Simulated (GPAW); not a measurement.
The system is CrN.

```xyz
2
Lattice="0.0000 2.1999 2.1999 2.1999 0.0000 2.1999 2.1999 2.1999 0.0000" Properties=species:S:1:pos:R:3 pbc="T T T"
Cr    3.2998    3.2998    3.2998
N     0.0000    0.0000    0.0000
```

The cell comes from a database or a generator and needn't be the stable form of this composition.

- Program: GPAW 26.7.0
- Task: relaxation of cell and atoms
- Functional: PBEsol
- Dispersion: D3(BJ)
- Potentials or basis: PAW data sets generated in the run's folder for this functional
- Cutoff: 800 eV
- Basis: pw
- k mesh: 10 × 10 × 10
- Occupations: fermi-dirac, width 0.05 eV
- Spin: collinear spin, ferromagnetic start
- Starting moments: [3.0, 0.0] μB

At the start: pressure -8.9 GPa; volume 10.65 Å³/atom.

Question: Where does the relaxation end?

Answer: Over 3 steps the energy falls by 9.5 meV/atom and the volume is 10.21 Å³/atom (-4.1 %); space group F-43m (No. 216, to 0.05 Å); moment 1.75 μB per cell.

Step by step:
| step | energy change (eV) | largest force (eV/Å) | pressure (GPa) | volume (Å³) |
| --- | --- | --- | --- | --- |
| 1 | 0.0000 | 0.0000 | -8.95 | 21.29 |
| 2 | -0.0111 | 0.0000 | -6.31 | 21.02 |
| 3 | -0.0190 | 0.0000 | -0.14 | 20.42 |

Final structure:
```
Cr N
1.0
     0.00000    2.16933    2.16933
     2.16933    0.00000    2.16933
     2.16933    2.16933    0.00000
Cr N
1 1
Direct
  0.75000 0.75000 0.75000
  0.00000 0.00000 0.00000
```

Caveat: each step starts from the last one's moments, so a moment once lost doesn't come back; the real-space grid changes only in steps as the cell moves; a cell with one magnetic atom can't hold antiferromagnetic order, which such compounds often take; pairwise dispersion overbinds metals, which lowers pressure and volume.

Cost: the PBEsol+D3(BJ) cell relaxation behind this (2 atoms in its input) took 1.8 min on one thread of Arm Neoverse V2. The host was shared with other jobs, which can slow a run.
